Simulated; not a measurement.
Cs2SnAu2S4 (Fddd) from a database of computed structures, relaxed with r2SCAN. Space group Fddd (No. 70), orthorhombic; conventional cell a = 6.185 Å, b = 14.491 Å, c = 25.109 Å, 31.26 Å³ an atom. Cs is surrounded by 8 S at 3.59–3.99 Å; Sn is surrounded by 4 S at 2.43 Å; S is surrounded by 1 Au at 2.31 Å and 1 Sn at 2.43 Å and 4 Cs at 3.59–3.99 Å; Au is surrounded by 2 S at 2.31 Å.

3 runs of the program on this cell differ in the functional (and in the settings that go with it). Levels are in eV from each run's valence top; v1 is the last filled band, c1 the first empty one.

Run A, mean stress +0.2 GPa (compression positive):

| point | v5 | v3 | v1 | c1 | c2 | c3 |
| --- | --- | --- | --- | --- | --- | --- |
| Γ | -0.48 | -0.25 | -0.10 | 3.08 | 3.91 | 4.31 |
| Y | -0.52 | -0.44 | -0.24 | 3.77 | 3.77 | 4.21 |
| T | -0.70 | -0.31 | -0.13 | 3.91 | 3.91 | 4.07 |

Run B, mean stress 0.0 GPa (compression positive):

| point | v5 | v3 | v1 | c1 | c2 | c3 |
| --- | --- | --- | --- | --- | --- | --- |
| Γ | -0.42 | -0.20 | -0.09 | 2.41 | 3.17 | 3.61 |
| Y | -0.46 | -0.43 | -0.22 | 3.08 | 3.08 | 3.58 |
| T | -0.65 | -0.26 | -0.15 | 3.25 | 3.25 | 3.34 |

Run C, mean stress +0.1 GPa (compression positive):

| point | v5 | v3 | v1 | c1 | c2 | c3 |
| --- | --- | --- | --- | --- | --- | --- |
| Γ | -0.51 | -0.27 | -0.10 | 3.77 | 4.63 | 5.02 |
| Y | -0.54 | -0.45 | -0.25 | 4.48 | 4.48 | 4.92 |
| T | -0.73 | -0.32 | -0.14 | 4.61 | 4.61 | 4.80 |

**Question.** Match the runs to r2SCAN, HSE06, PBE0.

**Answer.** A is HSE06, B is r2SCAN, C is PBE0. In order of the gap: r2SCAN 2.41, HSE06 3.08, PBE0 3.77 eV.

The values are computed, spin-unpolarised, and not measurements.

Spin-orbit coupling is left out, which matters wherever the heavy atoms make up the band edges.

The program warns that its thresholds are loose for a hybrid's stress.

Wall-clock times with 18 atoms in the input: PBE band structure, 8 s; PBE relaxation, 8.6 s; r2SCAN single point, 9.8 s; r2SCAN relaxation, 17 s; HSE06 single point, 5.3 min; PBE0 single point, 6.4 min. They ran on one NVIDIA H100 GPU, with 4 threads of AMD EPYC 7R13 (Zen 3). The times give a sense of scale, and aren't a controlled comparison. The hosts were shared with other jobs. The program was a development build.
